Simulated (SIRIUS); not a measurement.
YSb:

```xyz
2
Lattice="0.0000 3.0950 3.0950 3.0950 0.0000 3.0950 3.0950 3.0950 0.0000" Properties=species:S:1:pos:R:3 pbc="T T T"
Sb    0.0000    0.0000    0.0000
Y     3.0950    3.0950    3.0950
```

Base run:

| Property | Result |
| --- | --- |
| Program | SIRIUS 7.10.0 |
| Functional | PBEsol |
| Potentials or basis | PseudoDojo 0.4.1 PBE standard (scalar relativistic) |
| Cutoff | 1102 eV |
| Density cutoff | 4408 eV |
| k mesh | 7 × 7 × 7 |
| Occupations | fermi-dirac, width 0.05 eV |
| Spin | no spin polarisation |

Its results: band gap on the k mesh none (metal or under the smearing width); pressure -2.1 GPa.

Problem. The run is repeated on the same cell with these changes: functional from PBEsol to LDA; libxc names from ["XC_GGA_X_PBE_SOL", "XC_GGA_C_PBE_SOL"] to ["XC_LDA_X", "XC_LDA_C_PW"]. What comes out?

Solution. Band gap on the k mesh none (metal or under the smearing width); pressure -3.8 GPa.

Caveats: the potentials were made for another functional, which shifts forces and pressure.

Wall-clock times with 2 atoms in the input: LDA single point, 45 s; PBEsol single point, 45 s. They ran on one thread of Arm Neoverse V2. This isn't a like-for-like benchmark. The hosts were shared with other jobs, which can slow a run.
